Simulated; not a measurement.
# Cu3Pd (Pm-3m): reference runs

Reference runs on Cu3Pd: the cell as given and a disturbed copy.

All numbers are computed with an electronic-structure code; they aren't measurements. Logs are shortened: lines on timing, memory, paths and dates and some standing lists are left out, and cuts for length are marked.

### 1 Starting point

The structure is cubic, space group Pm-3m (No. 221). The conventional cell has a = 3.690 Å, b = 3.690 Å, c = 3.690 Å, α = 90.00°, β = 90.00°, γ = 90.00°. Pd (site symmetry m-3m) has 12 Cu at 2.61 Å as nearest neighbours. Around Cu (site symmetry 4/mmm) lie 4 Pd at 2.61 Å and 8 Cu at 2.61 Å.

### 2 Single point, PBEsol

File input.yaml:

```yaml
crystal:
  lattice:
    - [3.69, 0.0, 0.0]
    - [0.0, 3.69, 0.0]
    - [0.0, 0.0, 3.69]
  atoms:
    - { symbol: Pd, position: [0.0, 0.0, 0.0] }
    - { symbol: Cu, position: [0.5, 0.5, 0.0] }
    - { symbol: Cu, position: [0.5, 0.0, 0.5] }
    - { symbol: Cu, position: [0.0, 0.5, 0.5] }
kpoints:
  mp_grid: { grid: [7, 7, 7] }
scf:
  occupations: { method: fermi_dirac, width: 0.05 }
hamiltonian:
  xc: pbesol
  pseudopotentials: { kind: all_electron, lapw: { basis_error: 0.001 } }
output:
  forces: true
  stress: true
  eigenvalues: true
  populations: true
```

Potentials or basis: all-electron LAPW, scalar-relativistic.

Command:

```sh
$ dft run input.yaml --threads 2 --pin off --max-ram 8192MiB --backend cpu --events-out ev --progress --plain --runs-dir out
```

What it wrote:

```text
Warning: RAYON_NUM_THREADS=2 ignored (pool sized by the plan → 2); use --threads N
Pd: projections on atomic orbitals take those of the free atom 1s2 2s2 2p6 3s2 3p6 3d10 4s2 4p6 4d10, of charge +0.00 (hamiltonian.pseudopotentials.projection_atoms)
Cu: projections on atomic orbitals take those of the free atom 1s2 2s2 2p6 3s2 3p6 3d10 4s1, of charge +0.00 (hamiltonian.pseudopotentials.projection_atoms)
LAPW: plane waves up to 8.733 Å⁻¹, error target 1.0e-3 eV per atom; small_component_spin mean_spin; Cu in spheres of 1.286 Å, 19 of its electrons in bands, Dirac shells []; Pd in spheres of 1.324 Å, 28 of its electrons in bands, Dirac shells [] (how accurate: hamiltonian.pseudopotentials.lapw.basis_error, Limitations)
Engine: dft, aarch64-unknown-linux-gnu
Pseudopotentials: kind: all_electron
Pseudopotential: Pd, LAPW, valence charge 28, lapw/all_electron/scalar/gaussian/Pd, Koelling and Harmon's equation, gaussian nucleus
Pseudopotential: Cu, LAPW, valence charge 19, lapw/all_electron/scalar/gaussian/Cu, Koelling and Harmon's equation, gaussian nucleus
Functional definition: PBEsol
  exchange = pbesol_x
  correlation = pbesol_c
Crystal: 4 atoms, lattice volume = 50.243 Å³
Basis set: ecut = 290.595123437402 eV, 587 PW (Γ), exchange–correlation at level 2
Bands: 51, of which v1, the nominal top of the filled ones, is band 43 counted from 1 (42 counted from 0)
Symmetry: 48 space group operations
Space group: Pm-3m (ITA 221), of the structure as read, at distance tolerance 3.7e-5 Å
k-points: 20 of 343
Non-local potential: Pd, projectors of the file, none
Non-local potential: Cu, projectors of the file, none
Initial density: superposition of atomic densities (chi_scale 0.1, normalization cell, long waves kept (reshape's long-wave potential 0.00 eV rms))
Initial wavefunctions: plane waves of lowest kinetic energy (no species holds an atomic orbital)
Functional: x = pbesol(κ = 0.804, μ = 0.12345679012345678), c = pbesol(β = 0.046)
iter 1 solved again at ethr=3.45e-3 eV; its pass at ethr=1.00e-1 eV (dr2=2.93e0 eV) is discarded
SCF iter   1: F=—  HF=-272238.648540 eV  |F-HF|=—  |Δ(HF+E_count)|=         —  Δρ=6.82e-2  dr2=2.93e0  ethr=3.45e-3  ⟨swp⟩=2.0  Hψ=6942  notcnv=0
preconditioner: auto → Kerker (q_TF=auto, 2.978 Å⁻¹)  [metal: Δε(μ)=0.037 eV  Ē_g=9.777 eV  σ=0.050 eV  W_gap=0.18  n_scr=26 (ndim 8)  ℏωp=34.4 eV  f_vac=0.000  D(μ)=4.16/eV (n_scr^D=56)]
iter 2 solved again at ethr=2.31e-4 eV; its pass at ethr=3.45e-3 eV (dr2=1.96e-1 eV) is discarded
SCF iter   2: F=—  HF=-272238.279323 eV  |F-HF|=—  |Δ(HF+E_count)|=   3.69e-1  Δρ=2.08e-2  dr2=1.97e-1  ethr=2.31e-4  ⟨swp⟩=2.0  Hψ=5213  notcnv=0
SCF iter   3: F=—  HF=-272234.659610 eV  |F-HF|=—  |Δ(HF+E_count)|=    3.62e0  Δρ=1.29e-2  dr2=6.04e-2  ethr=2.31e-4  ⟨swp⟩=3.0  Hψ=3445  notcnv=0
SCF iter   4: F=—  HF=-272234.592612 eV  |F-HF|=—  |Δ(HF+E_count)|=   6.70e-2  Δρ=1.26e-2  dr2=1.23e-1  ethr=7.10e-5  ⟨swp⟩=2.0  Hψ=3032  notcnv=0
SCF iter   5: F=—  HF=-272234.558813 eV  |F-HF|=—  |Δ(HF+E_count)|=   3.38e-2  Δρ=7.98e-3  dr2=4.73e-2  ethr=7.10e-5  ⟨swp⟩=2.0  Hψ=2842  notcnv=0
SCF iter   6: F=—  HF=-272234.550837 eV  |F-HF|=—  |Δ(HF+E_count)|=   7.98e-3  Δρ=3.68e-3  dr2=1.30e-2  ethr=5.57e-5  ⟨swp⟩=2.0  Hψ=2881  notcnv=0
SCF iter   7: F=—  HF=-272234.548974 eV  |F-HF|=—  |Δ(HF+E_count)|=   1.86e-3  Δρ=5.44e-4  dr2=1.80e-4  ethr=1.53e-5  ⟨swp⟩=2.0  Hψ=2940  notcnv=0
SCF iter   8: F=—  HF=-272234.548942 eV  |F-HF|=—  |Δ(HF+E_count)|=   3.14e-5  Δρ=1.85e-4  dr2=3.16e-5  ethr=2.11e-7  ⟨swp⟩=2.0  Hψ=2942  notcnv=0
SCF iter   9: F=—  HF=-272234.548939 eV  |F-HF|=—  |Δ(HF+E_count)|=   3.04e-6  Δρ=9.72e-5  dr2=1.25e-5  ethr=3.71e-8  ⟨swp⟩=2.0  Hψ=2942  notcnv=0
SCF iter  10: F=—  HF=-272234.548936 eV  |F-HF|=—  |Δ(HF+E_count)|=   3.72e-6  Δρ=1.81e-5  dr2=2.96e-7  ethr=1.47e-8  ⟨swp⟩=2.0  Hψ=2942  notcnv=0
SCF iter  11: F=-272234.548935 eV  HF=-272234.548936 eV  |F-HF|=2.19e-8  |Δ(HF+E_count)|=   1.11e-7  Δρ=7.20e-6  dr2=2.00e-8  ethr=3.48e-10  ⟨swp⟩=2.0  Hψ=2942  notcnv=0
SCF 1 converged in 11 iterations: F = -272234.548935 eV  dr2 = 2.00e-8
SCF converged after 11 iterations
Free energy (F): -272234.548935 eV
Harris-Foulkes:  -272234.548936 eV  (|F-HF|=2.19e-8)
Internal energy: -272234.537094 eV  (E = F + TS)
E sigma→0 (E₀):  -272234.543015 eV
Entropy (-TS):   -0.011842 eV (-2.960 meV/atom)
Fermi energy:    17.710908 eV
--- Per-component energies (eV) ---
  E_band       = -4242.507334
  E_kinetic    = 280510.933328
  E_xc         = -9266.065650
  E_electrostatic = -543479.404772  (all electrons and nuclei)
  E_smearing   = -0.011842  (= −TS)
  E_closure    = 0.000000  (closes the sum)
  E_atoms      = -272216.727373  (free atoms, spherical and without spin; not in F)
  Σ components = -272234.548935   (vs F -272234.548935, Δ=0.00e0)
  Basis errors (estimates in eV, not in F): energy 2.2e-4 per atom: plane waves 2.0e-4 (1.0e-4 summed), levels above the bands 2.4e-113, relativity 8.5e-9, radial functions 2.3e-5, core shells 1.9e-7; eigenvalues (radial functions only) 5.8e-7; not estimated: angular momenta, meshes, grids; target (lapw.basis_error) 1.0e-3; muffin-tin radii Cu 1.286 Å, Pd 1.324 Å
--- Forces (eV/Å), atoms counted from 1 ---
  atom   1  Pd    -0.00000000     0.00000000    -0.00000000
  atom   2  Cu     0.00000000     0.00000000     0.00000000
  atom   3  Cu     0.00000000     0.00000000     0.00000000
  atom   4  Cu     0.00000000    -0.00000000    -0.00000000
  max |Σ_I F_I| component: 2.24e-30 eV/Å
--- Stress (GPa, compression-positive) ---
       -4.650699       0.000000       0.000000
        0.000000      -4.650699       0.000000
        0.000000       0.000000      -4.650699
  P = ⅓ Tr σ = -4.6507 GPa (-46.507 kbar)
--- Band table (eV; the first three rows and the last of 20) ---
  k-point 0: bands = ["-306.7599", "-306.7599", "-306.7599", "-306.7498", "-306.7498", "-94.1369", "-94.1264", "-94.1264", "-66.3892", "-51.7030", "-51.7030", "-51.7030", "-51.6445", "-51.6445", "-51.6445", "-51.6359", "-51.6359", "-51.6359", "-32.1495", "-32.1495", "-32.1495", "9.0228", "12.5666", "12.5666", "13.3105", "13.3105", "13.3105", "13.4201", "15.0398", "15.0398", "15.0398", "15.9366", "15.9366", "16.4187", "16.5380", "16.5380", "16.5380", "16.8920", "16.8920", "17.3163", "17.3163", "17.3163", "19.7246", "19.7246", "19.7246", "25.9533", "25.9839", "25.9839", "29.7372", "29.7372", "29.7372"]
  k-point 1: bands = ["-306.7599", "-306.7599", "-306.7599", "-306.7498", "-306.7498", "-94.1364", "-94.1268", "-94.1264", "-66.3892", "-51.7017", "-51.7017", "-51.7006", "-51.6449", "-51.6449", "-51.6446", "-51.6384", "-51.6368", "-51.6368", "-32.1510", "-32.1495", "-32.1495", "9.2700", "12.6593", "12.6837", "13.3820", "13.3951", "13.3951", "13.4924", "14.9580", "15.1040", "15.1040", "15.8672", "15.9604", "16.2654", "16.2654", "16.3519", "16.5381", "16.7571", "16.8189", "16.9412", "16.9412", "17.3114", "18.6134", "20.4568", "20.4568", "25.9364", "25.9996", "27.5381", "29.2517", "29.3912", "29.3912"]
  k-point 2: bands = ["-306.7599", "-306.7599", "-306.7599", "-306.7498", "-306.7498", "-94.1352", "-94.1281", "-94.1264", "-66.3892", "-51.6985", "-51.6985", "-51.6944", "-51.6464", "-51.6464", "-51.6448", "-51.6447", "-51.6384", "-51.6384", "-32.1544", "-32.1496", "-32.1496", "9.9861", "12.7367", "12.9821", "13.5787", "13.6469", "13.6469", "13.7153", "14.7373", "15.2920", "15.2920", "15.5560", "15.5560", "15.6833", "16.0104", "16.1525", "16.2903", "16.4580", "16.4580", "16.5385", "16.6678", "16.9692", "17.3011", "21.9566", "21.9566", "25.8103", "26.1149", "27.7756", "27.7756", "28.4466", "29.3389"]
  k-point 19: bands = ["-306.7599", "-306.7599", "-306.7599", "-306.7498", "-306.7498", "-94.1302", "-94.1297", "-94.1297", "-66.3887", "-51.7327", "-51.6722", "-51.6721", "-51.6721", "-51.6637", "-51.6637", "-51.6257", "-51.6257", "-51.6254", "-32.1550", "-32.1548", "-32.1548", "12.4047", "12.5217", "12.5217", "13.4753", "14.8022", "14.8022", "14.9267", "15.0438", "15.0438", "15.0740", "15.0740", "15.1383", "15.9291", "16.0301", "16.0301", "16.4205", "16.6663", "16.6663", "16.6742", "16.8443", "16.8443", "17.9048", "18.1454", "18.1454", "22.7549", "22.7549", "23.0559", "24.0586", "36.2472", "36.2472"]
--- Löwdin populations: 4 sites ---
  site symbol       q [e]
     0     Pd     45.5167
     1     Cu     28.9222
     2     Cu     28.9222
     3     Cu     28.9222
  spilling = 0.005390 (of n_electrons = 133.000000)
```

Wall time 13 s (2 threads of Arm Neoverse V2, shared host); peak memory 0.43 GiB.

Results:

```yaml
Free_energy: -272234.5489 eV
Pressure: -4.7 GPa
Band_gap_on_the_k_mesh: none (metal or under the smearing width)
```

### 3 Single point, PBEsol (atoms moved at random, drawn with an rms of 0.05 Å)

Edit input.yaml of step 2 so:

```diff
@@ -6,6 +6,6 @@
   atoms:
-    - { symbol: Pd, position: [0.0, 0.0, 0.0] }
-    - { symbol: Cu, position: [0.5, 0.5, 0.0] }
-    - { symbol: Cu, position: [0.5, 0.0, 0.5] }
-    - { symbol: Cu, position: [0.0, 0.5, 0.5] }
+    - { symbol: Pd, position: [-0.003985, 0.008055, 0.001563] }
+    - { symbol: Cu, position: [0.500649, 0.503914, 0.00011] }
+    - { symbol: Cu, position: [0.488241, -0.003155, 0.494791] }
+    - { symbol: Cu, position: [-0.00599, 0.480199, 0.496754] }
 kpoints:
```

Potentials or basis: all-electron LAPW, scalar-relativistic.

Command:

```sh
$ dft run input.yaml --threads 2 --pin off --max-ram 8192MiB --backend cpu --events-out ev --progress --plain --runs-dir out
```

What it wrote:

```text
Warning: RAYON_NUM_THREADS=2 ignored (pool sized by the plan → 2); use --threads N
Pd: projections on atomic orbitals take those of the free atom 1s2 2s2 2p6 3s2 3p6 3d10 4s2 4p6 4d10, of charge +0.00 (hamiltonian.pseudopotentials.projection_atoms)
Cu: projections on atomic orbitals take those of the free atom 1s2 2s2 2p6 3s2 3p6 3d10 4s1, of charge +0.00 (hamiltonian.pseudopotentials.projection_atoms)
LAPW: plane waves up to 9.066 Å⁻¹, error target 1.0e-3 eV per atom; small_component_spin mean_spin; Cu in spheres of 1.245 Å, 19 of its electrons in bands, Dirac shells []; Pd in spheres of 1.279 Å, 28 of its electrons in bands, Dirac shells [] (how accurate: hamiltonian.pseudopotentials.lapw.basis_error, Limitations)
Engine: dft, aarch64-unknown-linux-gnu
Pseudopotentials: kind: all_electron
Pseudopotential: Pd, LAPW, valence charge 28, lapw/all_electron/scalar/gaussian/Pd, Koelling and Harmon's equation, gaussian nucleus
Pseudopotential: Cu, LAPW, valence charge 19, lapw/all_electron/scalar/gaussian/Cu, Koelling and Harmon's equation, gaussian nucleus
Functional definition: PBEsol
  exchange = pbesol_x
  correlation = pbesol_c
Crystal: 4 atoms, lattice volume = 50.243 Å³
Basis set: ecut = 313.13788333424867 eV, 619 PW (Γ), exchange–correlation at level 2
Bands: 51, of which v1, the nominal top of the filled ones, is band 43 counted from 1 (42 counted from 0)
Symmetry: 1 space group operations
Space group: P1 (ITA 1), of the structure as read, at distance tolerance 3.7e-5 Å
k-points: 172 of 343 (time reversal used)
Non-local potential: Pd, projectors of the file, none
Non-local potential: Cu, projectors of the file, none
Initial density: superposition of atomic densities (chi_scale 0.1, normalization cell, long waves kept (reshape's long-wave potential 0.00 eV rms))
Initial wavefunctions: plane waves of lowest kinetic energy (no species holds an atomic orbital)
Functional: x = pbesol(κ = 0.804, μ = 0.12345679012345678), c = pbesol(β = 0.046)
iter 1 solved again at ethr=4.13e-3 eV; its pass at ethr=1.00e-1 eV (dr2=3.51e0 eV) is discarded
SCF iter   1: F=—  HF=-272238.600602 eV  |F-HF|=—  |Δ(HF+E_count)|=         —  Δρ=7.71e-2  dr2=3.51e0  ethr=4.13e-3  ⟨swp⟩=2.0  Hψ=59685  notcnv=0
preconditioner: auto → Kerker (q_TF=auto, 2.978 Å⁻¹)  [metal: Δε(μ)=0.021 eV  Ē_g=9.775 eV  σ=0.050 eV  W_gap=0.11  n_scr=26 (ndim 8)  ℏωp=34.4 eV  f_vac=0.000  D(μ)=4.18/eV (n_scr^D=56)]
iter 2 solved again at ethr=2.06e-4 eV; its pass at ethr=4.13e-3 eV (dr2=1.75e-1 eV) is discarded
SCF iter   2: F=—  HF=-272238.030460 eV  |F-HF|=—  |Δ(HF+E_count)|=   5.70e-1  Δρ=2.20e-2  dr2=1.75e-1  ethr=2.06e-4  ⟨swp⟩=2.0  Hψ=44597  notcnv=0
SCF iter   3: F=—  HF=-272234.632573 eV  |F-HF|=—  |Δ(HF+E_count)|=    3.40e0  Δρ=1.56e-2  dr2=9.01e-2  ethr=2.06e-4  ⟨swp⟩=3.0  Hψ=30100  notcnv=0
SCF iter   4: F=—  HF=-272234.554249 eV  |F-HF|=—  |Δ(HF+E_count)|=   7.83e-2  Δρ=1.44e-2  dr2=1.50e-1  ethr=1.06e-4  ⟨swp⟩=2.0  Hψ=26195  notcnv=0
SCF iter   5: F=—  HF=-272234.519092 eV  |F-HF|=—  |Δ(HF+E_count)|=   3.52e-2  Δρ=8.82e-3  dr2=5.46e-2  ethr=1.06e-4  ⟨swp⟩=2.0  Hψ=24236  notcnv=0
SCF iter   6: F=—  HF=-272234.512352 eV  |F-HF|=—  |Δ(HF+E_count)|=   6.74e-3  Δρ=3.44e-3  dr2=1.14e-2  ethr=6.42e-5  ⟨swp⟩=2.0  Hψ=24487  notcnv=0
SCF iter   7: F=—  HF=-272234.510943 eV  |F-HF|=—  |Δ(HF+E_count)|=   1.41e-3  Δρ=7.61e-4  dr2=3.75e-4  ethr=1.34e-5  ⟨swp⟩=2.0  Hψ=25096  notcnv=0
SCF iter   8: F=—  HF=-272234.510772 eV  |F-HF|=—  |Δ(HF+E_count)|=   1.71e-4  Δρ=6.61e-4  dr2=1.69e-4  ethr=4.42e-7  ⟨swp⟩=2.0  Hψ=25096  notcnv=0
SCF iter   9: F=—  HF=-272234.510676 eV  |F-HF|=—  |Δ(HF+E_count)|=   9.54e-5  Δρ=3.07e-4  dr2=5.26e-5  ethr=1.99e-7  ⟨swp⟩=2.0  Hψ=25096  notcnv=0
SCF iter  10: F=—  HF=-272234.510662 eV  |F-HF|=—  |Δ(HF+E_count)|=   1.46e-5  Δρ=1.31e-4  dr2=1.90e-5  ethr=6.19e-8  ⟨swp⟩=2.0  Hψ=25096  notcnv=0
SCF iter  11: F=—  HF=-272234.510664 eV  |F-HF|=—  |Δ(HF+E_count)|=   2.62e-6  Δρ=8.53e-5  dr2=6.45e-6  ethr=2.24e-8  ⟨swp⟩=2.0  Hψ=25096  notcnv=0
SCF iter  12: F=—  HF=-272234.510657 eV  |F-HF|=—  |Δ(HF+E_count)|=   7.04e-6  Δρ=2.61e-5  dr2=4.67e-7  ethr=7.58e-9  ⟨swp⟩=2.0  Hψ=25096  notcnv=0
SCF iter  13: F=—  HF=-272234.510657 eV  |F-HF|=—  |Δ(HF+E_count)|=   3.00e-7  Δρ=1.63e-5  dr2=1.35e-7  ethr=5.49e-10  ⟨swp⟩=2.0  Hψ=25096  notcnv=0
SCF iter  14: F=-272234.510657 eV  HF=-272234.510657 eV  |F-HF|=1.36e-8  |Δ(HF+E_count)|=   1.42e-7  Δρ=8.98e-6  dr2=3.28e-8  ethr=1.59e-10  ⟨swp⟩=2.0  Hψ=25096  notcnv=0
SCF 1 converged in 14 iterations: F = -272234.510657 eV  dr2 = 3.28e-8
SCF converged after 14 iterations
Free energy (F): -272234.510657 eV
Harris-Foulkes:  -272234.510657 eV  (|F-HF|=1.36e-8)
Internal energy: -272234.498538 eV  (E = F + TS)
E sigma→0 (E₀):  -272234.504597 eV
Entropy (-TS):   -0.012119 eV (-3.030 meV/atom)
Fermi energy:    17.713569 eV
--- Per-component energies (eV) ---
  E_band       = -4242.666797
  E_kinetic    = 280511.360755
  E_xc         = -9266.134005
  E_electrostatic = -543479.725288  (all electrons and nuclei)
  E_smearing   = -0.012119  (= −TS)
  E_closure    = 0.000000  (closes the sum)
  E_atoms      = -272216.727373  (free atoms, spherical and without spin; not in F)
  Σ components = -272234.510657   (vs F -272234.510657, Δ=0.00e0)
  Basis errors (estimates in eV, not in F): energy 2.4e-4 per atom: plane waves 2.2e-4 (1.2e-4 summed), levels above the bands 2.1e-113, relativity 1.9e-8, radial functions 2.3e-5, core shells 5.2e-7; eigenvalues (radial functions only) 7.8e-7; not estimated: angular momenta, meshes, grids; target (lapw.basis_error) 1.0e-3; muffin-tin radii Cu 1.245 Å, Pd 1.279 Å
--- Forces (eV/Å), atoms counted from 1 ---
  atom   1  Pd    -0.05636610    -0.58082530    -0.21638678
  atom   2  Cu    -0.13538921     0.02395557    -0.07419387
  atom   3  Cu     0.18728137    -0.08640300     0.16772923
  atom   4  Cu     0.00447408     0.64327384     0.12285220
  max |Σ_I F_I| component: 1.10e-6 eV/Å
--- Stress (GPa, compression-positive) ---
       -4.406321      -0.129488       0.079677
       -0.129488      -4.216697       0.192450
        0.079677       0.192450      -3.907905
  P = ⅓ Tr σ = -4.1770 GPa (-41.770 kbar)
--- Band table (eV; the first three rows and the last of 172) ---
  k-point 0: bands = ["-306.7624", "-306.7622", "-306.7614", "-306.7528", "-306.7512", "-94.1373", "-94.1274", "-94.1250", "-66.3936", "-51.7044", "-51.7028", "-51.7018", "-51.6468", "-51.6452", "-51.6438", "-51.6365", "-51.6358", "-51.6351", "-32.1574", "-32.1535", "-32.1527", "9.0238", "12.5563", "12.5651", "13.3017", "13.3052", "13.3113", "13.4221", "15.0297", "15.0336", "15.0490", "15.9267", "15.9396", "16.4074", "16.5293", "16.5354", "16.5385", "16.8739", "16.8930", "17.3046", "17.3119", "17.3145", "19.7312", "19.7329", "19.7624", "25.9263", "25.9633", "25.9796", "29.7544", "29.7616", "29.7947"]
  k-point 1: bands = ["-306.7624", "-306.7622", "-306.7614", "-306.7528", "-306.7512", "-94.1369", "-94.1274", "-94.1254", "-66.3936", "-51.7035", "-51.7015", "-51.6991", "-51.6473", "-51.6451", "-51.6439", "-51.6389", "-51.6368", "-51.6361", "-32.1588", "-32.1536", "-32.1527", "9.2711", "12.6489", "12.6812", "13.3768", "13.3882", "13.3906", "13.4960", "14.9481", "15.0971", "15.1130", "15.8578", "15.9583", "16.2320", "16.2572", "16.3676", "16.5347", "16.7180", "16.8182", "16.9410", "16.9858", "17.3105", "18.6177", "20.4619", "20.4761", "25.9008", "25.9835", "27.5357", "29.2707", "29.4037", "29.4434"]
  k-point 2: bands = ["-306.7624", "-306.7622", "-306.7614", "-306.7528", "-306.7512", "-94.1359", "-94.1274", "-94.1264", "-66.3935", "-51.7008", "-51.6985", "-51.6923", "-51.6492", "-51.6461", "-51.6446", "-51.6437", "-51.6391", "-51.6382", "-32.1621", "-32.1536", "-32.1528", "9.9873", "12.7305", "12.9776", "13.5702", "13.6201", "13.6391", "13.7348", "14.7276", "15.2815", "15.3012", "15.5204", "15.5512", "15.6775", "16.0008", "16.1617", "16.2738", "16.4420", "16.5037", "16.5581", "16.6706", "16.9802", "17.3012", "21.9547", "21.9589", "25.7710", "26.0827", "27.7845", "27.8271", "28.4729", "29.3468"]
  k-point 171: bands = ["-306.7624", "-306.7622", "-306.7614", "-306.7528", "-306.7512", "-94.1330", "-94.1310", "-94.1257", "-66.3934", "-51.7073", "-51.6884", "-51.6783", "-51.6621", "-51.6589", "-51.6454", "-51.6403", "-51.6366", "-51.6360", "-32.1601", "-32.1588", "-32.1545", "11.4431", "12.5010", "13.4815", "13.7795", "13.9062", "14.1194", "14.2352", "14.4766", "14.7067", "14.8816", "15.1354", "15.2147", "15.4524", "15.7101", "15.8291", "15.8757", "16.1935", "16.2954", "16.4623", "16.6106", "16.7748", "17.0146", "22.1143", "22.3606", "23.9749", "24.1345", "28.3006", "28.8759", "29.9917", "30.0787"]
--- Löwdin populations: 4 sites ---
  site symbol       q [e]
     0     Pd     45.5167
     1     Cu     28.9223
     2     Cu     28.9218
     3     Cu     28.9224
  spilling = 0.005390 (of n_electrons = 133.000000)
```

populations.tsv:

```text
# site	symbol	l	j	q
# orbitals = lowdin
# n_electrons = 133.000000
# spilling = 0.005390
# projection_atom_Pd: 1s2 2s2 2p6 3s2 3p6 3d10 4s2 4p6 4d10
# projection_atom_Cu: 1s2 2s2 2p6 3s2 3p6 3d10 4s1
0	Pd	0_1S	-	2.000000
0	Pd	0_2S	-	1.999994
0	Pd	0_3S	-	1.999911
0	Pd	0_4S	-	1.998459
0	Pd	1_2P	-	6.000000
0	Pd	1_3P	-	5.999985
0	Pd	1_4P	-	5.997843
0	Pd	2_3D	-	9.999996
0	Pd	2_4D	-	9.520490
1	Cu	0_1S	-	1.999993
1	Cu	0_2S	-	1.999670
1	Cu	0_3S	-	1.991551
1	Cu	0_4S	-	1.128986
1	Cu	1_2P	-	5.999997
1	Cu	1_3P	-	5.999356
1	Cu	2_3D	-	9.802781
2	Cu	0_1S	-	1.999993
2	Cu	0_2S	-	1.999668
2	Cu	0_3S	-	1.991504
2	Cu	0_4S	-	1.128385
2	Cu	1_2P	-	5.999997
2	Cu	1_3P	-	5.999352
2	Cu	2_3D	-	9.802865
3	Cu	0_1S	-	1.999993
3	Cu	0_2S	-	1.999668
3	Cu	0_3S	-	1.991500
3	Cu	0_4S	-	1.129494
3	Cu	1_2P	-	5.999997
3	Cu	1_3P	-	5.999353
3	Cu	2_3D	-	9.802401
```

It took 3.7 min on 2 threads of Arm Neoverse V2, shared host; peak memory 1.2 GiB.

What came out:

| Item | Value |
| --- | --- |
| Free energy | -272234.5107 eV |
| Pressure | -4.2 GPa |
| Largest force | 0.655 eV/Å |
| Band gap on the k mesh | none (metal or under the smearing width) |

Forces on the atoms (eV/Å):
```
Pd  -0.056 -0.581 -0.216
Cu  -0.135  0.024 -0.074
Cu   0.187 -0.086  0.168
Cu   0.004  0.643  0.123
```

Levels at points of the mesh, in eV from the Fermi level:
```
           k point  band 41  band 42  band 43  band 44  band 45  band 46
(0.00, 0.00, 0.00)    -0.40    -0.40     2.02     2.02     2.05     8.21
```
